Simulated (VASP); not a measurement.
The system is SrC2.

```xyz
6
Lattice="3.5291 -2.2158 0.0000 3.5291 2.2158 0.0000 -2.3855 0.0000 7.4144" Properties=species:S:1:pos:R:3 pbc="T T T"
Sr    1.7400    1.4233    5.5608
Sr    2.9328   -1.4233    1.8536
C     0.6132   -0.6512    4.1343
C     2.8669   -0.6512    6.9873
C     1.8059    0.6512    0.4271
C     4.0596    0.6512    3.2801
```

The cell comes from a database or a generator and needn't be the stable form of this composition.

| Quantity | Value |
| --- | --- |
| Program | VASP 6.6.1 |
| Task | relaxation of cell and atoms |
| Functional | LDA |
| Potentials or basis | VASP PAW LDA potentials, release 64 (Sr_sv, C) |
| Cutoff | 600 eV |
| k mesh | 8 × 8 × 4 |
| Occupations | gaussian, width 0.02 eV |
| Spin | no spin polarisation |

At the start: pressure -3.3 GPa; volume 19.33 Å³/atom.

Task: Where does the relaxation end?

Result: Over 54 steps the energy falls by 15.0 meV/atom and the volume is 18.00 Å³/atom (-6.9 %); space group C2/c (No. 15, to 0.05 Å).

Step by step:
| step | energy change (eV) | largest force (eV/Å) | pressure (GPa) | volume (Å³) |
| --- | --- | --- | --- | --- |
| 1 | 0.0000 | 0.1200 | -3.34 | 115.96 |
| 3 | -0.0734 | 0.9519 | 0.54 | 109.38 |
| 5 | -0.0860 | 0.1248 | 0.08 | 108.38 |
| 7 | -0.0865 | 0.1148 | 0.03 | 108.39 |
| 9 | -0.0883 | 0.0703 | -0.28 | 108.60 |
| 11 | -0.0884 | 0.1948 | 0.10 | 108.42 |
| 13 | -0.0891 | 0.0514 | -0.02 | 108.35 |
| 15 | -0.0898 | 0.0071 | 0.06 | 108.03 |
| 17 | -0.0899 | 0.0290 | -0.06 | 108.17 |
| 19 | -0.0899 | 0.0320 | -0.06 | 108.17 |
| 21 | -0.0899 | 0.0211 | -0.04 | 108.16 |
| 23 | -0.0899 | 0.0277 | 0.02 | 108.10 |
| 25 | -0.0900 | 0.0113 | -0.01 | 108.12 |
| 27 | -0.0900 | 0.0146 | -0.02 | 108.11 |
| 29 | -0.0900 | 0.0291 | -0.03 | 108.09 |
| 31 | -0.0900 | 0.0275 | -0.02 | 108.09 |
| 33 | -0.0900 | 0.0199 | 0.00 | 108.06 |
| 35 | -0.0900 | 0.0212 | 0.10 | 107.94 |
| 37 | -0.0900 | 0.0121 | 0.05 | 108.00 |
| 39 | -0.0901 | 0.0173 | 0.01 | 108.02 |
| 41 | -0.0901 | 0.0258 | -0.03 | 108.05 |
| 43 | -0.0901 | 0.0107 | 0.00 | 108.06 |
| 45 | -0.0901 | 0.0081 | -0.01 | 108.06 |
| 47 | -0.0901 | 0.0127 | -0.04 | 108.07 |
| 49 | -0.0901 | 0.0062 | -0.02 | 108.06 |
| 51 | -0.0902 | 0.0054 | -0.01 | 108.03 |
| 53 | -0.0902 | 0.0105 | -0.01 | 108.01 |
| 54 | -0.0902 | 0.0041 | 0.00 | 107.99 |

Final structure:
```
Sr C
1.0
     3.43322   -2.15383    0.01449
     3.43322    2.15383    0.01449
    -2.28983    0.00000    7.29232
Sr C
2 4
Direct
  0.17081 0.82919 0.75000
  0.82919 0.17081 0.25000
  0.42415 0.13201 0.55936
  0.86799 0.57585 0.94064
  0.13201 0.42415 0.05936
  0.57585 0.86799 0.44064
```

Caveat: the standard files for N, O and F lose accuracy on very short bonds.

Cost: the LDA cell relaxation behind this (6 atoms in its input) took 81 min on one MPI rank of Intel Xeon Platinum 8259CL (Skylake/Cascade Lake). Launch command: `mpirun -np 1 vasp_std > vasp.out`. The host was shared, so the time is rough.
